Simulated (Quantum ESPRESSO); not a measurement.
# MgAu (Pm-3m) in Quantum ESPRESSO: equation of state, part 2 of 2

Quantum ESPRESSO 7.5.

**8. Single point, PBEsol, 18.35 Å³/atom**

pw.in reads:

```
&CONTROL
  calculation = 'scf'
  prefix = 'pwscf'
  outdir = './tmp'
  pseudo_dir = './pseudo'
  tprnfor = .true.
  tstress = .true.
  disk_io = 'nowf'
/
&SYSTEM
  ibrav = 0
  nat = 2
  ntyp = 2
  ecutwfc = 45
  ecutrho = 360
  nbnd = 17
  occupations = 'smearing'
  smearing = 'fd'
  degauss = 0.00367493
/
&ELECTRONS
  conv_thr = 4d-10
  electron_maxstep = 120
  mixing_beta = 0.5
/
ATOMIC_SPECIES
Au   196.9666 au_pbesol_v1.uspp.F.UPF
Mg    24.3050 mg_pbesol_v1.4.uspp.F.UPF
CELL_PARAMETERS angstrom
   3.3229181883    0.0000000000    0.0000000000
   0.0000000000    3.3229181883    0.0000000000
   0.0000000000    0.0000000000    3.3229181883
ATOMIC_POSITIONS crystal
Au     0.0000000000    0.0000000000    0.0000000000
Mg     0.5000000000    0.5000000000    0.5000000000
K_POINTS automatic
8 8 8 0 0 0
```

Potentials or basis: GBRV 1.5 PBEsol.

Command:

```bash
> OMP_NUM_THREADS=1 mpirun -n 2 pw.x -nk 2 -in pw.in > pw.out
```

pw.out:

```text
This program is part of the open-source Quantum ESPRESSO suite
     for quantum simulation of materials; please cite
[... 13 lines left out ...]
     --------------------
     sticks:   dense  smooth     PW     G-vecs:    dense   smooth      PW
     Sum        1117     561    177                28425    10059    1839

     Using Slab Decomposition

     bravais-lattice index     =            0
     lattice parameter (alat)  =       6.2794  a.u.
     unit-cell volume          =     247.6028 (a.u.)^3
     number of atoms/cell      =            2
     number of atomic types    =            2
     number of electrons       =        21.00
     number of Kohn-Sham states=           17
     kinetic-energy cutoff     =      45.0000  Ry
     charge density cutoff     =     360.0000  Ry
     scf convergence threshold =      4.0E-10
     mixing beta               =       0.5000
     number of iterations used =            8  plain     mixing
     Exchange-correlation= SLA  PW   PSX  PSC
                           (   1   4  10   8   0   0   0)

     celldm(1)=   6.279405  celldm(2)=   0.000000  celldm(3)=   0.000000
     celldm(4)=   0.000000  celldm(5)=   0.000000  celldm(6)=   0.000000

     crystal axes: (cart. coord. in units of alat)
               a(1) = (   1.000000   0.000000   0.000000 )
               a(2) = (   0.000000   1.000000   0.000000 )
               a(3) = (   0.000000   0.000000   1.000000 )

     reciprocal axes: (cart. coord. in units 2 pi/alat)
               b(1) = (  1.000000  0.000000  0.000000 )
               b(2) = (  0.000000  1.000000  0.000000 )
               b(3) = (  0.000000  0.000000  1.000000 )

     PseudoPot. # 1 for Au read from file:
     au_pbesol_v1.uspp.F.UPF
     Pseudo is Ultrasoft + core correction, Zval = 11.0
     Generated by new atomic code, or converted to UPF format
     Using radial grid of  985 points,  7 beta functions with:
                l(1) =   0
                l(2) =   0
                l(3) =   1
                l(4) =   1
                l(5) =   2
                l(6) =   2
                l(7) =   3
     Q(r) pseudized with  6 coefficients,  rinner =    1.900   1.900   1.900
                                                       1.900   1.900   1.900
                                                       1.900

     PseudoPot. # 2 for Mg read from file:
     mg_pbesol_v1.4.uspp.F.UPF
     Pseudo is Ultrasoft, Zval = 10.0
     Generated by new atomic code, or converted to UPF format
     Using radial grid of  821 points,  7 beta functions with:
                l(1) =   0
                l(2) =   0
                l(3) =   0
                l(4) =   1
                l(5) =   1
                l(6) =   2
                l(7) =   2
     Q(r) pseudized with  8 coefficients,  rinner =    1.200   1.200   1.200
                                                       1.200   1.200

     atomic species   valence    mass     pseudopotential
     Au               11.00   196.96660     Au( 1.00)
     Mg               10.00    24.30500     Mg( 1.00)

     48 Sym. Ops., with inversion, found

   Cartesian axes

     site n.     atom                  positions (alat units)
         1        Au     tau(   1) = (   0.0000000   0.0000000   0.0000000  )
         2        Mg     tau(   2) = (   0.5000000   0.5000000   0.5000000  )

     number of k points=    35  Fermi-Dirac smearing, width (Ry)=  0.0037
                       cart. coord. in units 2pi/alat
        k(    1) = (   0.0000000   0.0000000   0.0000000), wk =   0.0039062
        k(    2) = (   0.0000000   0.0000000   0.1250000), wk =   0.0234375
        k(    3) = (   0.0000000   0.0000000   0.2500000), wk =   0.0234375
        k(    4) = (   0.0000000   0.0000000   0.3750000), wk =   0.0234375
        k(    5) = (   0.0000000   0.0000000  -0.5000000), wk =   0.0117188
        k(    6) = (   0.0000000   0.1250000   0.1250000), wk =   0.0468750
[... 27 lines left out ...]
        k(   34) = (   0.3750000  -0.5000000  -0.5000000), wk =   0.0234375
        k(   35) = (  -0.5000000  -0.5000000  -0.5000000), wk =   0.0039062

     Dense  grid:    28425 G-vectors     FFT dimensions: (  40,  40,  40)

     Smooth grid:    10059 G-vectors     FFT dimensions: (  27,  27,  27)

     Check: negative core charge=   -0.000003

     Initial potential from superposition of free atoms

     starting charge      20.6997, renormalised to      21.0000
     Starting wfcs are   14 randomized atomic wfcs +    3 random wfcs

     Self-consistent Calculation

     iteration #  1     ecut=    45.00 Ry     beta= 0.50
     Davidson diagonalization with overlap
     ethr =  1.00E-02,  avg # of iterations =  4.4

     total energy              =    -239.83131856 Ry
     estimated scf accuracy    <       0.34705504 Ry

     iteration #  2     ecut=    45.00 Ry     beta= 0.50
     Davidson diagonalization with overlap
     ethr =  1.65E-03,  avg # of iterations =  2.2
[... 50 lines left out ...]
     total energy              =    -239.95184329 Ry
     estimated scf accuracy    <          5.7E-09 Ry

     iteration # 10     ecut=    45.00 Ry     beta= 0.50
     Davidson diagonalization with overlap
     ethr =  2.70E-11,  avg # of iterations =  2.1

     End of self-consistent calculation

          k = 0.0000 0.0000 0.0000 (  1237 PWs)   bands (ev):

   -64.7792 -31.7367 -31.7367 -31.7367   1.9802   5.2161   5.2161   6.8045
     6.8045   6.8045  15.9517  15.9517  15.9517  19.3692  19.3692  20.1957
    27.9237

          k = 0.0000 0.0000 0.1250 (  1273 PWs)   bands (ev):

   -64.7791 -31.7385 -31.7367 -31.7367   2.2180   5.2522   5.3234   6.7021
     6.7021   6.8160  14.1995  16.2728  16.2728  19.1942  19.8807  21.8672
    26.7814
[... 187 lines left out ...]
          k = 0.3750-0.5000-0.5000 (  1276 PWs)   bands (ev):

   -64.7777 -31.7462 -31.7462 -31.7444   5.0421   5.2384   5.2384   7.1397
     7.4958  11.2020  12.0815  12.0815  14.9457  15.3609  17.1389  17.2976
    17.2976

          k =-0.5000-0.5000-0.5000 (  1328 PWs)   bands (ev):

   -64.7776 -31.7461 -31.7461 -31.7461   5.1121   5.1121   5.1121   7.5012
     7.5012  12.7204  12.7204  12.7204  12.9646  15.2438  16.4512  16.4512
    16.4512

     the Fermi energy is    10.5169 ev

!    total energy              =    -239.95184329 Ry
     estimated scf accuracy    <          9.9E-11 Ry
     smearing contrib. (-TS)   =      -0.00076046 Ry
     internal energy E=F+TS    =    -239.95108283 Ry

     The total energy is F=E-TS. E is the sum of the following terms:
     one-electron contribution =     -89.51851995 Ry
     hartree contribution      =      56.08096364 Ry
     xc contribution           =     -78.56054107 Ry
     ewald contribution        =    -127.95298546 Ry

     convergence has been achieved in  10 iterations

     Forces acting on atoms (cartesian axes, Ry/au):

     atom    1 type  1   force =     0.00000000    0.00000000    0.00000000
     atom    2 type  2   force =     0.00000000    0.00000000    0.00000000

     Total force =     0.000000     Total SCF correction =     0.000000

     Computing stress (Cartesian axis) and pressure

          total   stress  (Ry/bohr**3)                   (kbar)     P=      -46.67
  -0.00031726   0.00000000   0.00000000          -46.67        0.00        0.00
   0.00000000  -0.00031726   0.00000000            0.00      -46.67        0.00
   0.00000000   0.00000000  -0.00031726            0.00        0.00      -46.67

=------------------------------------------------------------------------------=
   JOB DONE.
=------------------------------------------------------------------------------=
```

Wall time 12 s (2 MPI ranks of Arm Neoverse V1, shared host); peak memory 0.3 GiB.

What came out:

| Property | Result |
| --- | --- |
| Free energy | -3264.7111 eV |
| Pressure | -4.7 GPa |
| Band gap on the k mesh | none (metal or under the smearing width) |

**9. Equation of state, PBEsol**

Potentials or basis: GBRV 1.5 PBEsol.

This step only gathers the single runs of the series.

What came out:

```
Equilibrium volume                      : 17.31 Å³/atom
Bulk modulus                            : 91 GPa
Pressure derivative of the bulk modulus : 5.0
```

Energy against volume, from the lowest point:
```csv
volume (Å³/atom),energy (meV/atom)
16.269,20.38
16.615,8.76
16.961,2.13
17.307,0.00
17.653,1.82
17.999,7.12
18.345,15.55
```

Spin-orbit coupling is left out, which matters for the levels of Au.
